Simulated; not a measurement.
Runs of the program on ZrTiN2. It takes space group P4/mmm (No. 123, tetragonal). Conventional cell: a = 3.159 Å, b = 3.159 Å, c = 4.460 Å, α = 90.00°, β = 90.00°, γ = 90.00°. Around Zr (site symmetry 4/mmm) lie 6 N at 2.23 Å. Around Ti (site symmetry 4/mmm) lie 6 N at 2.23 Å. N (site symmetry 4/mmm) is surrounded by 2 Ti at 2.23 Å and 4 Zr at 2.23 Å. N (site symmetry 4/mmm) is surrounded by 2 Zr at 2.23 Å and 4 Ti at 2.23 Å. The cell comes from a database or a generator and needn't be the stable form of this composition.

```tsv
task	level	cell	points for each segment of the path	gap on the mesh (eV)	pressure (GPa)	relaxed volume (Å³/atom)
single point	PBE0	as given	-	none	-9.5	-
band structure	HSE06	as given	4	none	(a)	-
relaxation of cell and atoms	PBE0	relaxed	-	none	0.0	10.73
relaxation of cell and atoms	HSE06	relaxed	-	none	0.0	10.73
```

Alike in all rows: potentials or basis built-in PAW; no spin polarisation; k mesh 6 × 6 × 4; cutoff (eV) 420; smearing fermi-dirac 0.05 eV.

Task: Fill in the values left out.

Result: (a) -9.4.

Caveats: the PAW data sets come from PBE, with cores solved anew for the run's functional, which leaves a small shift of forces and pressure; the thresholds are loose for stress (some runs); the plane-wave basis is chosen anew once the cell has moved, so the energies of steps on either side of that aren't comparable (some runs).

A k mesh can miss the band edges, and the runs leave out spin-orbit coupling on Zr.

A gap of «none» marks a metal or a gap under the smearing width.

Wall-clock times with 4 atoms in the input: PBE0 single point, 26 s; HSE06 band structure, 65 s; PBE0 cell relaxation, 2.2 min; HSE06 cell relaxation, 2.3 min. They ran on one NVIDIA H100 GPU, with 2 threads of AMD EPYC 7R13 (Zen 3). The times give a sense of scale, and aren't a controlled comparison. The hosts were shared with other jobs. The program was a development build.
